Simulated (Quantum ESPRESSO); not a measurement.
Crystal: K2Se.

```xyz
3
Lattice="0.0000 3.8380 3.8380 3.8380 0.0000 3.8380 3.8380 3.8380 0.0000" Properties=species:S:1:pos:R:3 pbc="T T T"
Se    0.0000    0.0000    0.0000
K     5.7570    5.7570    5.7570
K     1.9190    1.9190    1.9190
```

```yaml
Program: Quantum ESPRESSO 7.5
Task: single point
Functional: PBE
Potentials_or_basis: SSSP 1.3 efficiency PBE
Cutoff: 816 eV
Density_cutoff: 6531 eV
k_mesh: 6 × 6 × 6
Occupations: fermi-dirac, width 0.05 eV
Spin: no spin polarisation
```

On this cell: pressure 0.4 GPa; largest force zero by symmetry; band gap on the k mesh 2.15 eV, indirect (least direct gap 2.29 eV).

The same run follows on a disturbed copy (atoms moved at random, drawn with an rms of 0.05 Å):

```xyz
3
Lattice="0.0000 3.8380 3.8380 3.8380 0.0000 3.8380 3.8380 3.8380 0.0000" Properties=species:S:1:pos:R:3 pbc="T T T"
Se    0.0046    0.0290   -0.0228
K     5.7748    5.7826    5.7601
K     1.9341    1.8823    1.9528
```

**Question.** What changes?

**Answer.** The energy moves by +1.9 meV/atom; pressure 0.5 GPa; largest force 0.131 eV/Å; band gap on the k mesh 2.14 eV, indirect (least direct gap 2.27 eV).

Forces on the atoms (eV/Å):
```
Se   0.036 -0.074  0.090
K   -0.015 -0.029 -0.011
K   -0.021  0.104 -0.078
```

Stress tensor (GPa, compression positive):
```
 0.47 -0.07  0.13
-0.07  0.47 -0.01
 0.13 -0.01  0.46
```

A k mesh can miss the band edges.

Of two timed runs behind this (PBE single point; inputs of 3 atoms), the shorter needed 87 s of wall time and the longer 5.8 min, on one thread of Arm Neoverse V1. Launch command of the longer: `OMP_NUM_THREADS=1 pw.x -in pw.in > pw.out`. The hosts were shared, so the times are rough.
